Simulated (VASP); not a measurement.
## Sc3AlC under changes of volume

One of the cells (18.707 Å³/atom); the others are scaled copies at fixed shape and fractional positions:

```
Sc Al C
1.0
     4.53936    0.00000    0.00000
     0.00000    4.53936    0.00000
     0.00000    0.00000    4.53936
Sc Al C
3 1 1
Direct
  0.50000 0.00000 0.50000
  0.50000 0.50000 0.00000
  0.00000 0.50000 0.50000
  0.00000 0.00000 0.00000
  0.50000 0.50000 0.50000
```

The cell comes from a database or a generator and needn't be the stable form of this composition.

```yaml
Program: VASP 6.6.1
Functional: PBE
Potentials_or_basis: VASP PAW PBE potentials, release 64 (Sc_sv, Al, C)
Cutoff: 520 eV
k_mesh: 6 × 6 × 6
Occupations: fermi-dirac, width 0.05 eV
Spin: no spin polarisation
```

```csv
volume (Å³/atom),energy over the lowest point (meV/atom),pressure (GPa)
17.240,23.02,7.2
17.607,?,?
17.974,1.25,2.3
18.707,0.00,-1.8
19.074,5.90,-3.5
19.441,15.61,-5.1
```

Problem. What does the run at 17.607 Å³/atom give?

Solution. Energy over the lowest point 9.31 meV/atom; pressure 4.6 GPa.

Worked out: A Birch-Murnaghan fit of order 3 (a polynomial in V^(-2/3)) to the other rows has its minimum at 18.38 Å³/atom with B0 = V·E''(V) = 100 GPa and B' = 3.9. It gives 9.31 meV/atom at 17.607 Å³/atom, against the run's 9.31, and -dE/dV = 4.7 GPa, against 4.6.

Energies are extrapolated to zero smearing.

Run times: 6 timed runs behind this (PBE equation of state; inputs of 5 atoms) took 35 to 52 s of wall time each (median 45 s), on one MPI rank of Intel Xeon 6975P-C (Granite Rapids). Launch command: `mpirun -np 1 vasp_std > vasp.out`. The hosts were shared with other jobs, which can slow a run.
